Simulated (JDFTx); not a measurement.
# InP (P6_3mc) in JDFTx: reference runs

How does InP come out in PBEsol? The cell is run as given.

All numbers are computed with JDFTx 1.7.0 (patched build); they aren't measurements. Logs are shortened: lines on timing, memory, paths and dates and some standing lists are left out, and cuts for length are marked. The log counts tension as positive stress, the text compression.

## (1) The structure

It takes space group P6_3mc (No. 186, hexagonal). Conventional cell: a = 4.168 Å, b = 4.168 Å, c = 6.840 Å, α = 90.00°, β = 90.00°, γ = 120.00°. In (site symmetry 3m) is surrounded by 4 P at 2.55 to 2.56 Å. P (site symmetry 3m) is surrounded by 4 In at 2.55 to 2.56 Å.

Measurements of this composition are mostly on another form, of space group No. 216.

## (2) Single point, PBEsol

File InP.in:

```
lattice \
    7.8765875919    -3.9382937958     0.0000000000 \
    0.0000000000     6.8213249496     0.0000000000 \
    0.0000000000     0.0000000000    12.9257079275
coords-type Lattice
ion In     0.3333333333     0.6666666667     0.0001962500 1
ion In     0.6666666667     0.3333333333     0.5001962500 1
ion P      0.3333333333     0.6666666667     0.3748047500 1
ion P      0.6666666667     0.3333333333     0.8748047500 1

ion-species pseudo/In.upf
ion-species pseudo/P.upf
elec-cutoff 35 280
elec-ex-corr gga-PBEsol
kpoint-folding 7 7 4
elec-smearing Fermi 0.0018374661
elec-n-bands 25
electronic-SCF nIterations 100 energyDiffThreshold 1e-09
electronic-minimize nIterations 30 energyDiffThreshold 1e-7
converge-empty-states yes
forces-output-coords Cartesian

dump-name run.$VAR
dump End Ecomponents EigStats BandEigs Kpoints Forces Stress ElecDensity Dtot KEdensity
```

Potentials or basis: PseudoDojo-SR-PBEsol-0.4.1-standard with smoothed tails.

The run is started by

```
> jdftx -c 1 -i InP.in -o InP.out
```

Output:

```text
*************** JDFTx 1.7.0 (patched build) ***************

Input parsed successfully to the following command list (including defaults):
[... the input with its defaults ...]

---------- Setting up symmetries ----------

Found 24 point-group symmetries of the bravais lattice
Found 12 space-group symmetries with basis
Applied RMS atom displacement 4.54755e-10 bohrs to make symmetries exact.

---------- Initializing the Grid ----------
R =
[      7.87659     -3.93829            0  ]
[            0      6.82132            0  ]
[            0            0      12.9257  ]
unit cell volume = 694.482
G =
[   0.797704   0.460555         -0  ]
[          0   0.921109          0  ]
[          0         -0     0.4861  ]
Minimum fftbox size, Smin = [  60  60  100  ]
Chosen fftbox size, S = [  60  60  100  ]

---------- Initializing tighter grid for wavefunction operations ----------
R =
[      7.87659     -3.93829            0  ]
[            0      6.82132            0  ]
[            0            0      12.9257  ]
unit cell volume = 694.482
G =
[   0.797704   0.460555         -0  ]
[          0   0.921109          0  ]
[          0         -0     0.4861  ]
Minimum fftbox size, Smin = [  44  44  72  ]
Chosen fftbox size, S = [  48  48  72  ]

---------- Exchange Correlation functional ----------
Initalized PBEsol GGA exchange.
Initalized PBEsol GGA correlation.

---------- Setting up pseudopotentials ----------
Width of ionic core gaussian charges (only for fluid interactions / plotting) set to 0

Reading pseudopotential file 'pseudo/In.upf':
  'In' pseudopotential, 'PBESOL' functional
  Generated using ONCVPSP code by D. R. Hamann
  13 valence electrons, 3 orbitals, 6 projectors, 1001 radial grid points, with lMax = 2
    4D    l: 2   occupation: 10.0   eigenvalue: -0.683211
    5S    l: 0   occupation:  2.0   eigenvalue: -0.303394
    5P    l: 1   occupation:  1.0   eigenvalue: -0.092565
  Core radius for overlap checks: 2.17 bohrs.

Reading pseudopotential file 'pseudo/P.upf':
  'P' pseudopotential, 'PBESOL' functional
  Generated using ONCVPSP code by D. R. Hamann
  5 valence electrons, 2 orbitals, 6 projectors, 1001 radial grid points, with lMax = 2
    3S    l: 0   occupation:  2.0   eigenvalue: -0.511448
    3P    l: 1   occupation:  3.0   eigenvalue: -0.201377
  Core radius for overlap checks: 1.66 bohrs.

Initialized 2 species with 4 total atoms.

Folded 1 k-points by 7x7x4 to 196 k-points.

---------- Setting up k-points, bands, fillings ----------
Adding inversion symmetry to k-mesh for non-inversion-symmetric unit cell.
Reduced to 24 k-points under symmetry.
Computing the number of bands and number of electrons
Calculating initial fillings.
nElectrons:  36.000000   nBands: 25   nStates: 24

----- Setting up reduced wavefunction bases (one per k-point) -----
average nbasis = 6869.566 , ideal nbasis = 6868.426

---------- Setting up ewald sum ----------
Optimum gaussian width for ewald sums = 2.804059 bohr.
Real space sum over 1089 unit cells with max indices [  5  5  4  ]
Reciprocal space sum over 2873 terms with max indices [  6  6  8  ]

---------- Allocating electronic variables ----------
Initializing wave functions:  linear combination of atomic orbitals
In pseudo-atom occupations:   s ( 2 )  p ( 1 )  d ( 10 )
P pseudo-atom occupations:   s ( 2 )  p ( 3 )
	FillingsUpdate:  mu: +0.287266851  nElectrons: 36.000000
LCAOMinimize: Iter:   0  F: -126.4631506009526447  |grad|_K:  2.546e-03  alpha:  1.000e+00
	FillingsUpdate:  mu: +0.267542373  nElectrons: 36.000000
LCAOMinimize: Iter:   1  F: -126.4912365251128961  |grad|_K:  6.615e-05  alpha:  4.743e-01  linmin: -2.992e-01  cgtest:  8.473e-01
LCAOMinimize: Encountered beta<0, resetting CG.
[... 5 lines of inner loops ...]
LCAOMinimize: Iter:   4  F: -126.4912593079953211  |grad|_K:  6.150e-08  alpha:  9.148e-01  linmin:  5.494e-04  cgtest: -2.654e-03
	FillingsUpdate:  mu: +0.267244847  nElectrons: 36.000000
LCAOMinimize: Iter:   5  F: -126.4912593080212133  |grad|_K:  1.009e-08  alpha:  7.865e-01  linmin:  1.644e-02  cgtest: -3.596e-02
LCAOMinimize: Converged (|Delta F|<1.000000e-06 for 2 iters).

-------- Electronic minimization -----------
Will mix electronic density at each iteration.
	FillingsUpdate:  mu: +0.267244847  nElectrons: 36.000000
	FillingsUpdate:  mu: +0.257974303  nElectrons: 36.000000
SCF: Cycle:  0   F: -126.564901632178490   dF: -7.364e-02   |Residual|: 6.016e-02   |deigs|: 3.285e-02
	FillingsUpdate:  mu: +0.258218152  nElectrons: 36.000000
SCF: Cycle:  1   F: -126.566874235333088   dF: -1.973e-03   |Residual|: 3.537e-02   |deigs|: 3.137e-03
	FillingsUpdate:  mu: +0.260185964  nElectrons: 36.000000
SCF: Cycle:  2   F: -126.567181407667988   dF: -3.072e-04   |Residual|: 5.631e-03   |deigs|: 2.714e-03
	FillingsUpdate:  mu: +0.260528067  nElectrons: 36.000000
SCF: Cycle:  3   F: -126.567215502188304   dF: -3.409e-05   |Residual|: 2.620e-03   |deigs|: 4.316e-04
	FillingsUpdate:  mu: +0.261064185  nElectrons: 36.000000
SCF: Cycle:  4   F: -126.567224831196668   dF: -9.329e-06   |Residual|: 1.023e-03   |deigs|: 6.316e-04
	FillingsUpdate:  mu: +0.261048555  nElectrons: 36.000000
SCF: Cycle:  5   F: -126.567227566411830   dF: -2.735e-06   |Residual|: 3.954e-04   |deigs|: 9.443e-05
	FillingsUpdate:  mu: +0.261135376  nElectrons: 36.000000
SCF: Cycle:  6   F: -126.567229429490581   dF: -1.863e-06   |Residual|: 9.315e-05   |deigs|: 1.341e-04
	FillingsUpdate:  mu: +0.261136554  nElectrons: 36.000000
SCF: Cycle:  7   F: -126.567230258155291   dF: -8.287e-07   |Residual|: 4.736e-05   |deigs|: 5.314e-05
	FillingsUpdate:  mu: +0.261137278  nElectrons: 36.000000
SCF: Cycle:  8   F: -126.567230802368385   dF: -5.442e-07   |Residual|: 1.413e-05   |deigs|: 3.669e-05
	FillingsUpdate:  mu: +0.261136885  nElectrons: 36.000000
SCF: Cycle:  9   F: -126.567231103808979   dF: -3.014e-07   |Residual|: 1.054e-05   |deigs|: 3.899e-05
	FillingsUpdate:  mu: +0.261136831  nElectrons: 36.000000
SCF: Cycle: 10   F: -126.567231283926617   dF: -1.801e-07   |Residual|: 6.620e-06   |deigs|: 5.421e-05
	FillingsUpdate:  mu: +0.261136903  nElectrons: 36.000000
SCF: Cycle: 11   F: -126.567231381952283   dF: -9.803e-08   |Residual|: 6.280e-06   |deigs|: 3.601e-05
	FillingsUpdate:  mu: +0.261136943  nElectrons: 36.000000
SCF: Cycle: 12   F: -126.567231440097643   dF: -5.815e-08   |Residual|: 3.776e-06   |deigs|: 4.574e-05
	FillingsUpdate:  mu: +0.261136966  nElectrons: 36.000000
SCF: Cycle: 13   F: -126.567231469884732   dF: -2.979e-08   |Residual|: 1.780e-06   |deigs|: 2.434e-05
	FillingsUpdate:  mu: +0.261136943  nElectrons: 36.000000
SCF: Cycle: 14   F: -126.567231490783271   dF: -2.090e-08   |Residual|: 2.843e-06   |deigs|: 2.349e-05
	FillingsUpdate:  mu: +0.261136931  nElectrons: 36.000000
SCF: Cycle: 15   F: -126.567231499619155   dF: -8.836e-09   |Residual|: 3.614e-06   |deigs|: 1.785e-05
	FillingsUpdate:  mu: +0.261136851  nElectrons: 36.000000
SCF: Cycle: 16   F: -126.567231505824680   dF: -6.206e-09   |Residual|: 5.147e-06   |deigs|: 4.133e-05
	FillingsUpdate:  mu: +0.261136860  nElectrons: 36.000000
SCF: Cycle: 17   F: -126.567231508866783   dF: -3.042e-09   |Residual|: 5.528e-06   |deigs|: 3.073e-05
	FillingsUpdate:  mu: +0.261136903  nElectrons: 36.000000
SCF: Cycle: 18   F: -126.567231510448067   dF: -1.581e-09   |Residual|: 5.300e-06   |deigs|: 1.258e-05
	FillingsUpdate:  mu: +0.261136944  nElectrons: 36.000000
SCF: Cycle: 19   F: -126.567231511568664   dF: -1.121e-09   |Residual|: 5.101e-06   |deigs|: 1.219e-05
	FillingsUpdate:  mu: +0.261137069  nElectrons: 36.000000
SCF: Cycle: 20   F: -126.567231511976203   dF: -4.075e-10   |Residual|: 3.645e-06   |deigs|: 9.147e-06
	FillingsUpdate:  mu: +0.261137079  nElectrons: 36.000000
SCF: Cycle: 21   F: -126.567231512263859   dF: -2.877e-10   |Residual|: 3.471e-06   |deigs|: 9.401e-06
SCF: Converged (|Delta E|<1.000000e-09 for 2 iters).

Setting wave functions to eigenvectors of Hamiltonian
Converging empty states (this may take a while):
EmptyStates: None of the convergence criteria satisfied.
|deigs|: 3.665e-04

# Stress tensor in Cartesian coordinates [Eh/a0^3]:
[  2.67144e-05            0            0  ]
[            0  2.67144e-05            0  ]
[            0            0   2.7251e-05  ]

# Ionic positions in lattice coordinates:
ion In   0.333333333333333   0.666666666666667   0.000196250000000 1
ion In   0.666666666666667   0.333333333333333   0.500196250000000 1
ion P   0.333333333333333   0.666666666666667   0.374804750000000 1
ion P   0.666666666666667   0.333333333333333   0.874804750000000 1

# Forces in Cartesian coordinates:
force In  -0.000000000000000  -0.000000000000000  -0.000046963964521 1
force In   0.000000000000000   0.000000000000000  -0.000046963964521 1
force P   0.000000000000000   0.000000000000000   0.000046969117568 1
force P  -0.000000000000000   0.000000000000000   0.000046969117568 1

# Energy components:
   Eewald =      -88.9734516020774464
       EH =       37.1695998271030987
     Eloc =     -112.1434487214085323
      Enl =      -27.3931880542187791
      Exc =      -43.7342125487043987
 Exc_core =       19.8995750998993302
       KE =       88.6078959968033786
-------------------------------------
     Etot =     -126.5672300026033241
       TS =        0.0000015096605335
-------------------------------------
        F =     -126.5672315122638594

IonicMinimize: Iter:   0  F: -126.567231512263859  |grad|_K:  2.712e-05
IonicMinimize: Converged (|grad|_K<1.000000e-04).

#--- Lowdin population analysis ---
# oxidation-state In +0.294 +0.294
# oxidation-state P -0.259 -0.259

Dumping 'run.eigStats' ...
	eMin: -0.278039 at state 9 ( [ +0.000000 +0.428571 +0.000000 ] spin 0 )
	HOMO: +0.250162 at state 0 ( [ +0.000000 +0.000000 +0.000000 ] spin 0 )
	mu  : +0.261137
	LUMO: +0.270549 at state 0 ( [ +0.000000 +0.000000 +0.000000 ] spin 0 )
	eMax: +0.532821 at state 10 ( [ +0.000000 +0.428571 +0.250000 ] spin 0 )
	HOMO-LUMO gap: +0.020387
	Optical gap  : +0.020387 at state 0 ( [ +0.000000 +0.000000 +0.000000 ] spin 0 )
WARNING: the last solve of the electrons (or of bands or displaced states from it) ended unconverged.
Done!
```

Wall time 2.7 min (1 thread of Intel Xeon 6975P-C (Granite Rapids), shared host); peak memory 0.33 GiB.

What came out:

```yaml
Free_energy: -3444.0698 eV
Pressure: -0.8 GPa
Band_gap_on_the_k_mesh: 0.55 eV, direct
Loewdin_charges: In +0.29; P -0.26 e
```

Forces on the atoms (eV/Å):
```
In   0.000  0.000 -0.002
In   0.000  0.000 -0.002
P    0.000  0.000  0.002
P    0.000  0.000  0.002
```

Caveat: the empty levels aren't tightly converged; spin-orbit coupling is left out, which moves the levels of the heavy elements.
